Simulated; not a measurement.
LiHg:

```
Hg Li
1.0
     3.28700    0.00000    0.00000
     0.00000    3.28700    0.00000
     0.00000    0.00000    3.28700
Hg Li
1 1
Direct
  0.50000 0.50000 0.50000
  0.00000 0.00000 0.00000
```

| Quantity | Value |
| --- | --- |
| Program | unnamed code |
| Task | relaxation of cell and atoms |
| Functional | PBE |
| Potentials or basis | built-in PAW |
| Cutoff | 420 eV (not typed: the program's choice for these potentials) |
| k mesh | 8 × 8 × 8 |
| Occupations | fermi-dirac, width 0.05 eV |
| Spin | no spin polarisation |

At the start: volume 17.76 Å³/atom.

Question: Where does the relaxation end?

Answer: It ends after 4 steps and the volume is 18.86 Å³/atom (+6.2 %); space group Pm-3m (No. 221, to 0.05 Å).

The path:
| step | energy change (eV) | largest force (eV/Å) | volume (Å³) |
| --- | --- | --- | --- |
| 1 | 0.0000 | 0.0000 | 35.51 |
| 2 | -0.0122 | 0.0000 | 38.19 |
| 3 | -0.0129 | 0.0000 | 37.72 |
| 4 | -0.0134 | 0.0000 | 37.72 |

Final structure:
```
Hg Li
1.0
     3.35368    0.00000    0.00000
     0.00000    3.35368    0.00000
     0.00000    0.00000    3.35368
Hg Li
1 1
Direct
  0.50000 0.50000 0.50000
  0.00000 0.00000 0.00000
```

Caveat: the plane-wave basis is chosen anew once the cell has moved, so the energies of steps on either side of that aren't comparable.

Time and hardware: the PBE cell relaxation behind this (2 atoms in its input) took 1.1 s on 2 threads of AMD EPYC 9R45 (Zen 5), with a peak memory of 0.38 GiB. The command was `dft run input.yaml --threads 2 --pin off --max-ram 5632MiB --backend cpu --events-out ev --progress --plain --runs-dir out`. The host was shared, so the time is rough. The program was a development build.
